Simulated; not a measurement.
## Equation of state of YAlSi

A database entry relaxed whole under r2SCAN (Cmcm):

```
Y Al Si
1.0
     1.99337   -5.16427    0.00000
     1.99337    5.16427    0.00000
     0.00000    0.00000    5.70924
Y Al Si
2 2 2
Cartesian
  1.9934 -2.0167 1.4273
  1.9934 2.0167 4.2819
  0.0000 0.0000 0.0000
  0.0000 0.0000 2.8546
  1.9934 1.0149 1.4273
  1.9934 -1.0149 4.2819
```

The cell was scaled uniformly, its shape held, and the atoms relaxed at each volume with plane-wave PAW DFT (r2SCAN, 500 eV, 9×9×6 Γ-centred mesh, fermi-dirac occupations of width 0.100 eV; no spin, no spin-orbit coupling). One row is withheld.

```json
{"volume (Å³/atom)": "18.415", "energy over the lowest (meV/atom)": "22.8", "pressure (GPa)": "6.57"}
{"volume (Å³/atom)": "18.807", "energy over the lowest (meV/atom)": "9.8", "pressure (GPa)": "4.16"}
{"volume (Å³/atom)": "19.199", "energy over the lowest (meV/atom)": "2.4", "pressure (GPa)": "1.98"}
{"volume (Å³/atom)": "19.591", "energy over the lowest (meV/atom)": "0.0", "pressure (GPa)": "0.03"}
{"volume (Å³/atom)": "19.983", "energy over the lowest (meV/atom)": "2.2", "pressure (GPa)": "-1.74"}
{"volume (Å³/atom)": "20.375", "energy over the lowest (meV/atom)": "?", "pressure (GPa)": "?"}
{"volume (Å³/atom)": "20.766", "energy over the lowest (meV/atom)": "18.4", "pressure (GPa)": "-4.76"}
```

Problem. Fit the pressures of the other rows to the third-order Birch-Murnaghan form.

Solution. With f = [(V₀/V)^(2/3) − 1]/2 and P = 3B₀f(1 + 2f)^(5/2)[1 + 3(B₀′ − 4)f/2], least squares gives V₀ = 19.60 Å³ an atom, B₀ = 92.7 GPa and B₀′ = 4.2; the rows miss the fit by less than 0.01 GPa. The slope of the energies differs from these pressures by less than 0.05 GPa.

Problem. What does the withheld row hold?

Solution. The fit gives -3.33 GPa at 20.375 Å³; the run gave -3.33 GPa and 8.4 meV an atom.

Caveats: the shape of the cell was held, so B₀ is an upper bound where the axes differ in stiffness; 0 K, fixed nuclei; the symmetry was kept, and this need not be the phase that is stable at 0 K; one mesh for all volumes; pressure is positive in compression.

Timing: 8 timed runs behind this (inputs of 6 atoms) took 15 to 30 s of wall time each (median 23 s), on 2 threads of AMD EPYC 9R45 (Zen 5). Launch command: `dft run input.yaml --threads 2 --pin off --max-ram 5632MiB --backend cpu --events-out ev --progress --plain --runs-dir out`. The hosts were shared, and the program was a development build.
